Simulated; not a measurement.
## FeCo across functionals

```
CELL_PARAMETERS angstrom
2.85700 0.00000 0.00000
0.00000 2.85700 0.00000
0.00000 0.00000 2.85700
ATOMIC_POSITIONS crystal
Fe 0.50000 0.50000 0.50000
Co 0.00000 0.00000 0.00000
```

Atom numbers follow the list: Fe1, Co2.

The cell is COD entry 9004229, as deposited and not checked against the literature; nothing was relaxed.

Other magnetic orders may lie lower; this is the state that the run reached.

One fixed cell is solved with several functionals by full-potential LAPW, scalar-relativistically. A positive pressure means that the functional wants a larger cell.

Settings: a Γ-centred 13×13×13 k mesh, Fermi–Dirac smearing of 0.05 eV, basis error target 0.25 meV/atom, spin-polarised from start moments Fe1 3, Co2 2 μB.

```json
{"setting": "PBE", "P (GPa)": "?", "spin moment on Fe1 (μB)": "2.85", "lowest spin-up level at Γ above −25 eV, from the valence-band top or, without a gap, the Fermi level (eV)": "-9.07"}
{"setting": "LDA", "P (GPa)": "-19.29", "spin moment on Fe1 (μB)": "2.76", "lowest spin-up level at Γ above −25 eV, from the valence-band top or, without a gap, the Fermi level (eV)": "-9.06"}
{"setting": "PBEsol", "P (GPa)": "-11.41", "spin moment on Fe1 (μB)": "2.83", "lowest spin-up level at Γ above −25 eV, from the valence-band top or, without a gap, the Fermi level (eV)": "-9.12"}
{"setting": "r²SCAN", "P (GPa)": "?", "spin moment on Fe1 (μB)": "3.13", "lowest spin-up level at Γ above −25 eV, from the valence-band top or, without a gap, the Fermi level (eV)": "-9.51"}
```

(1) Fill in "P (GPa)" for the row "r²SCAN".

(2) What belongs in the row "PBE", column "P (GPa)"?

## Answers

(1) -3.49.

(2) -2.40.

Cost: 4 timed runs behind this (inputs of 2 atoms) took 42 to 80 s of wall time each, on one thread (processor not recorded). The program was a development build.
